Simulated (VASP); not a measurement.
# TiO (P-62m) in VASP: notebook, part 3 of 3

VASP 6.6.1. The steps go on from the part before.

## 6. Single point, PBE

INCAR

```
ADDGRID = F
ALGO = Normal
EDIFF = 0.001
ENCUT = 450
GGA = PE
ISIF = 2
ISMEAR = 0
LASPH = T
LCHARG = F
LREAL = F
LWAVE = F
NELM = 100
PREC = Accurate
SIGMA = 0.05
```

KPOINTS

```
k-points
0
Gamma
  3 3 4
```

POSCAR

```
TiO
1.0
    4.9890877720      0.0000000000      0.0000000000
   -2.4945438860      4.3206767523      0.0000000000
    0.0000000000      0.0000000000      2.8733134400
Ti O
3 3
Direct
    0.0160160000      0.0072290000     -0.0050380000
    0.3235960000      0.6568090000      0.4991360000
    0.6571210000      0.3260330000      0.4740560000
   -0.0081450000      0.3758410000      0.0271620000
    0.3870990000     -0.0125600000      0.0093680000
    0.6028860000      0.6045570000      0.0196310000
```

Potentials or basis: VASP PAW PBE potentials, release 64 (Ti_sv, O).

Run with:

```sh
$ cat potpaw_PBE.64/Ti_sv/POTCAR potpaw_PBE.64/O/POTCAR > POTCAR
$ mpirun -np 1 vasp_std > vasp.out
```

OUTCAR:

```text
EDIFF = 0.001
   ENCUT = 450
   GGA = PE
   ISIF = 2
   ISMEAR = 0
   LASPH = T
   LREAL = F
   NELM = 100
   PREC = Accurate

 Found     19 irreducible k-points:

 Following reciprocal coordinates:
            Coordinates               Weight
  0.000000  0.000000  0.000000      1.000000
  0.333333  0.000000  0.000000      2.000000
  0.000000  0.333333  0.000000      2.000000
 -0.333333  0.333333  0.000000      2.000000
  0.333333  0.333333  0.000000      2.000000
  0.000000  0.000000  0.250000      2.000000
   k-points           NKPTS =     19   k-points in BZ     NKDIM =     19   number of bands    NBANDS=     32
   number of dos      NEDOS =    301   number of ions     NIONS =      6
   total plane-waves  NPLWV =  25920
   dimension x,y,z NGX =    36 NGY =   36 NGZ =   20
   dimension x,y,z NGXF=    72 NGYF=   72 NGZF=   40
   ions per type =               3   3
   NGX,Y,Z   is equivalent  to a cutoff of  12.00, 12.00, 11.57 a.u.
   NGXF,Y,Z  is equivalent  to a cutoff of  23.99, 23.99, 23.14 a.u.
 SYSTEM =  unknown system
   PREC   = accura    normal or accurate (medium, high low for compatibility)
   ISTART =      0    job   : 0-new  1-cont  2-samecut
   ICHARG =      2    charge: 1-file 2-atom 10-const
   ISPIN  =      1    spin polarized calculation?
   LNONCOLLINEAR =      F non collinear calculations
   LSORBIT =      F    spin-orbit coupling
   LASPH  =      T    aspherical Exc in radial PAW
   ENCUT  =  450.0 eV  33.07 Ry    5.75 a.u.   8.63  8.63  4.97*2*pi/ulx,y,z
   NELM   =    100;   NELMIN=  2; NELMDL= -5     # of ELM steps
   EDIFF  = 0.1E-02   stopping-criterion for ELM
   LREAL  =      F    real-space projection
   EDIFFG = 0.1E-01   stopping-criterion for IOM
   NSW    =      0    number of steps for IOM
   IBRION =     -1    ionic relax: 0-MD 1-quasi-New 2-CG
   NFREE  =      0    steps in history (QN), initial steepest desc. (CG)
   ISIF   =      2    stress and relaxation
   ISYM   =      2    0-nonsym 1-usesym 2-fastsym
   POTIM  = 0.5000    time-step for ionic-motion
   TEBEG  =    0.0;   TEEND  =   0.0 temperature during run
   PSTRESS=    0.0 pullay stress
   NELECT =      54.0000    total number of electrons
   NUPDOWN=      -1.0000    fix difference up-down
   EMIN   =  10.00;   EMAX   =-10.00  energy-range for DOS
   EFERMI =   0.00;   METHOD = LEGACY
   ISMEAR =     0;   SIGMA  =   0.05  broadening in eV -4-tet -1-fermi 0-gaus
   EFERMI_NEDOS =   21; number of points for ismear=-14 and -15
   IALGO  =     38    algorithm
   IMIX   =      4    mixing-type and parameters
     AMIX     =   0.40;   BMIX     =  1.00
     AMIX_MAG =   1.60;   BMIX_MAG =  1.00
  volume/ion in A,a.u.               =      10.32        69.66
  Fermi-wavevector in a.u.,A,eV,Ry     =   1.563942  2.955423 33.278709  2.445916
  Thomas-Fermi vector in A             =   2.666639
   LORBIT       =      0    0 simple, 1 ext, 2 COOP (PROOUT), +10 PAW based schemes
   GGA     = PE    functional components
   LHFCALC =     F    Hartree Fock is set to
   AEXX    =    0.0000 exact exchange contribution
   IVDW    =     0    specifies the selected vdW correction
   LEPSILON=     F    determine dielectric tensor
   LRPA    =     F    only Hartree local field effects (RPA)
 non-spin polarized calculation
 Gauss-broadening in eV      SIGMA  =   0.05
  energy-cutoff  :      450.00
  volume of cell :       61.94
 maximum number of plane-waves:      1366
 NGX is ok and might be reduce to    36
   NGX = 17   NGY = 17   NGZ =  9

 number of electron      54.0000003 magnetization

 Free energy of the ion-electron system (eV)
  ---------------------------------------------------
  ext. energy  EPLUGINS =         0.00000000
  ---------------------------------------------------
  free energy    TOTEN  =       -53.49278517 eV

  energy without entropy =      -53.49253195  energy(sigma->0) =      -53.49265856

 E-fermi :  10.7784     XC(G=0): -12.4578

 val. band max:       10.6990225620   @ k =  -0.3333   0.3333   0.5000
 cond. band min:      10.8578369422   @ k =  -0.3333   0.3333   0.0000
 fundamental gap:      0.1588143801
 Fermi energy:        10.7783755713

 k-point     1 :       0.0000    0.0000    0.0000
  band No.  band energies     occupation
      1     -47.5853      2.00000
      2     -47.5004      2.00000
      3     -47.0483      2.00000
      4     -24.0806      2.00000
      5     -24.0322      2.00000
      6     -23.7765      2.00000
[... 199 lines left out ...]
     31      11.7149      0.00000
     32      11.7942      0.00000

 [... further k-points ...]

------------------------ aborting loop because EDIFF is reached ----------------------------------------

  FORCE on cell =-STRESS in cart. coord.  units (eV):
  Direction    XX          YY          ZZ          XY          YZ          ZX
  --------------------------------------------------------------------------------------
  -------------------------------------------------------------------------------------
  Total        2.4315266      0.9938066      0.9929133     -0.9685068      0.0570977     -0.0727019
  in kB       62.8975444     25.7073048     25.6841963    -25.0528607      1.4769759     -1.8806170
  external PRESSURE =      38.0963485 kB  Pullay stress =       0.0000000 kB

 VOLUME and BASIS-vectors are now :
 -----------------------------------------------------------------------------
  energy-cutoff  :      450.00
  volume of cell :       61.94
      direct lattice vectors                 reciprocal lattice vectors
     4.989087772  0.000000000  0.000000000     0.200437444  0.115722612  0.000000000
    -2.494543886  4.320676752  0.000000000     0.000000000  0.231445224  0.000000000
     0.000000000  0.000000000  2.873313440     0.000000000  0.000000000  0.348030252

 POSITION                                       TOTAL-FORCE (eV/Angst)
 -----------------------------------------------------------------------------------
      0.06187      0.03123      2.85884        -1.137941     -1.514507      0.482269
     -0.02399      2.83786      1.43417         0.344369      0.067697      0.773396
      2.46513      1.40868      1.36211         0.265492      0.046555      2.112766
      4.01090      1.62389      0.07804        -0.343753      0.963257     -1.362630
     -0.53194      4.26641      0.02692         0.604476      0.237387     -0.841232
      1.49976      2.61210      0.05641         0.267358      0.199610     -1.164570
 -----------------------------------------------------------------------------------
    total drift:                               -0.003846     -0.003770      0.008384

  FREE ENERGIE OF THE ION-ELECTRON SYSTEM (eV)
  ---------------------------------------------------
  free  energy   TOTEN  =       -53.4927851701 eV

  energy  without entropy=      -53.4925319513  energy(sigma->0) =      -53.49265856
```

OSZICAR:

```text
N       E                     dE             d eps       ncg     rms          rms(c)
DAV:   1     0.744346722717E+03    0.74435E+03   -0.25286E+04  1216   0.193E+03
DAV:   2     0.544445122837E+02   -0.68990E+03   -0.67814E+03  1280   0.592E+02
DAV:   3    -0.572559345461E+02   -0.11170E+03   -0.11075E+03  1904   0.214E+02
DAV:   4    -0.640714790475E+02   -0.68155E+01   -0.67941E+01  1776   0.516E+01
DAV:   5    -0.644024399711E+02   -0.33096E+00   -0.33091E+00  1752   0.100E+01    0.277E+01
DAV:   6    -0.537298453889E+02    0.10673E+02   -0.87438E+01  1840   0.786E+01    0.106E+01
DAV:   7    -0.541594931430E+02   -0.42965E+00   -0.22695E+01  1920   0.283E+01    0.922E+00
DAV:   8    -0.534927483936E+02    0.66674E+00   -0.83356E+00  1816   0.145E+01    0.531E+00
DAV:   9    -0.535166489582E+02   -0.23901E-01   -0.70873E-01  1800   0.720E+00    0.153E+00
DAV:  10    -0.535056614512E+02    0.10988E-01   -0.64455E-01  1848   0.611E+00    0.115E+00
DAV:  11    -0.534906166721E+02    0.15045E-01   -0.17487E-01  1800   0.312E+00    0.489E-01
DAV:  12    -0.534928063645E+02   -0.21897E-02   -0.10644E-02  1520   0.887E-01    0.118E-01
DAV:  13    -0.534927851701E+02    0.21194E-04   -0.11498E-03  1008   0.267E-01
   1 F= -.53492785E+02 E0= -.53492659E+02  d E =-.253219E-03
```

stdout:

```text
POSCAR found type information on POSCAR TiO
 POSCAR found :  2 types and       6 ions
 scaLAPACK will be used
 LDA part: xc-table for (Slater+PW92), standard interpolation
 POSCAR, INCAR and KPOINTS ok, starting setup
 FFT: planning ... GRIDC
 FFT: planning ... GRID_SOFT
 FFT: planning ... GRID
 WAVECAR not read
 entering main loop
```

It took 17 s on 1 thread of Intel Xeon Platinum 8488C (Sapphire Rapids), shared host; peak memory 0.17 GiB.

These settings aren't checked as converged: the numbers below hold their error.

What came out:

| Item | Value |
| --- | --- |
| Free energy | -53.4928 eV |
| Largest force | 2.130 eV/Å |
| Band gap on the k mesh | none (metal or under the smearing width) |

Caveat: the k mesh is coarse (spacing up to 0.55 Å⁻¹), so the values aren't converged; the cutoff is under 1.25 times the usual one of these potentials, so pressure, stress and relaxed cells hold a basis-set (Pulay) error; semilocal functionals often make such compounds metallic where correlation or magnetic order opens a gap, which also shifts bond lengths.

## 7. For comparison

An earlier run on the cell as given: functional PBE; potentials or basis VASP PAW PBE potentials, release 64 (Ti_sv, O); cutoff 520 eV; k mesh 6 × 6 × 9; occupations fermi-dirac, width 0.05 eV; no spin polarisation.

- Pressure: 3.2 GPa
- Band gap on the k mesh: none (metal or under the smearing width)
